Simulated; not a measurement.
**All-electron card of Ta$_{2}$H**

```
Ta H
1.0
     1.72050   -2.37147    0.00000
     1.72050    2.37147    0.00000
     0.00000    0.00000    4.75857
Ta H
2 1
Direct
  0.00000 0.50000 0.26457
  0.50000 0.00000 0.73543
  0.00000 0.00000 0.00000
```

Atom numbers follow the list: Ta1, Ta2, H3.

Structure from Materials Project entry mp-24082 (possibly hypothetical), not relaxed further.

Spin polarisation is left out, and whether a magnetic state lies lower isn't shown here.

Spin–orbit coupling is left out, though it moves levels of the heavy atoms by tenths of an eV or more.

All numbers are computed: DFT, r2SCAN, all-electron LAPW, scalar-relativistic; DFT, r2SCAN, PAW with the program's default frozen-core files, scalar-relativistic.

For LAPW: a Γ-centred 15×15×9 k mesh, Fermi–Dirac smearing of 0.03 eV, basis error target 1 meV/atom, no spin polarisation. PAW takes a cutoff of 500 eV at this cell (files made with PBE, cores remade for this functional). The runs share mesh, smearing and spin set-up. Values come from LAPW unless marked.

```json
{
 "Pressure at this cell": "-0.73 GPa",
 "Band gap": "none: with an odd electron count and no spin polarisation the bands can't all be full, a metal in this set-up (spin order or a larger cell could open a gap)",
 "Stress xx, yy, zz (compression positive)": "-1.16, -0.75, -0.28 GPa",
 "Largest force": "0.066 eV/Å on Ta1",
 "Density of states at the Fermi level (0.2 eV bin)": "1.42 states/eV per cell",
 "Löwdin charges (with 0.21 e of the cell spilling out of the atomic basis, so their sizes and signs hang on that basis)": "Ta1 0.19, H3 -0.16 e",
 "Bader charges (from the PAW run)": "Ta1 +0.37, H3 -0.73 e",
 "Volume per atom": "12.94 Å³"
}
```

Time and hardware: of two timed runs behind this (inputs of 3 atoms), the shorter took 1.8 min of wall time and the longer 9 min, on one thread (processor not recorded). The program was a development build.
